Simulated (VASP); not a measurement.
# Relaxation of the atoms: plane-wave cutoff (eV) in 6 materials

VASP 6.6.1, relaxation of the atoms with PBE. Wanted: energy within 10 meV/atom; shortest distances from each atom, periodic images included within 0.02 Å.

How a row was found: one setting at a time is tightened, the rest of the input stays as it is, and the loosest value from which all tighter runs agree with the tightest within half of the tolerance is taken.

| Material | Energy: plane-wave cutoff (eV) | Shortest distances from each atom, periodic images included: plane-wave cutoff (eV) |
|---|---|---|
| InSe (P1) | 240 | ≤ 220 |
| ZnSe (P1) | 280 | ≤ 250 |
| MgO (I4mm) | 460 | ≤ 360 |
| KTaO₃ (P1) | 460 | ≤ 360 |
| BaZrO₃ (P1) | 460 | ≤ 360 |
| SnO₂ (sheet) | 460 | ≤ 360 |

A ≤ means that even the loosest run tried was enough; a > means that the value before the tightest run was still off, so the need isn't settled.

In 6 of the 6 materials the energy asks for a tighter value than the shortest distances from each atom, periodic images included.

## The tuned input of one series: SnO₂ (sheet), relaxation of the atoms

PBE; PAW potentials O, Sn_d (PBE set).

INCAR:
```
SYSTEM = SnO2
GGA = PE
LDIPOL = .TRUE.
IDIPOL = 3
DIPOL = 0.5 0.5 0.500
ISMEAR = 0
SIGMA = 0.03
LWAVE = .FALSE.
LCHARG = .FALSE.
ISIF = 0
NSW = 120
PREC = Accurate
LASPH = .TRUE.
LREAL = .FALSE.
ALGO = Normal
EDIFF = 1E-4
NELM = 120
GGA_COMPAT = .FALSE.
IBRION = 2
EDIFFG = -0.1
NELMIN = 4
ENCUT = 460
EFERMI = MIDGAP
NELMDL = -8
```

KPOINTS:
```
Automatic mesh
0
Gamma
  4 4 1
  0 0 0
```

POSCAR:
```
SnO2
1.0
    3.2341861505      0.0000000000      0.0000000000
    1.6170930752      2.8008873668      0.0000000000
    0.0000000000      0.0000000000     18.0307466749
O Sn
2 1
Direct
   -0.0077420000     -0.0059830000      0.4440890000
    0.6567080000      0.6769980000      0.5563570000
    0.3172950000      0.3323640000      0.4996480000
```

Commands:
```
cat potpaw_PBE.64/O/POTCAR potpaw_PBE.64/Sn_d/POTCAR > POTCAR
mpirun -np 1 vasp_std > vasp.out
```

Space groups are those of the cells as run; some cells were distorted on purpose.

Time and hardware: 6 timed runs behind this (PBE relaxation; inputs of 2 to 8 atoms) took 4.7 to 98 min of wall time each (median 40 min), on 1 to 8 MPI ranks of various Intel Xeon processors. The hosts were shared, so the times are rough.
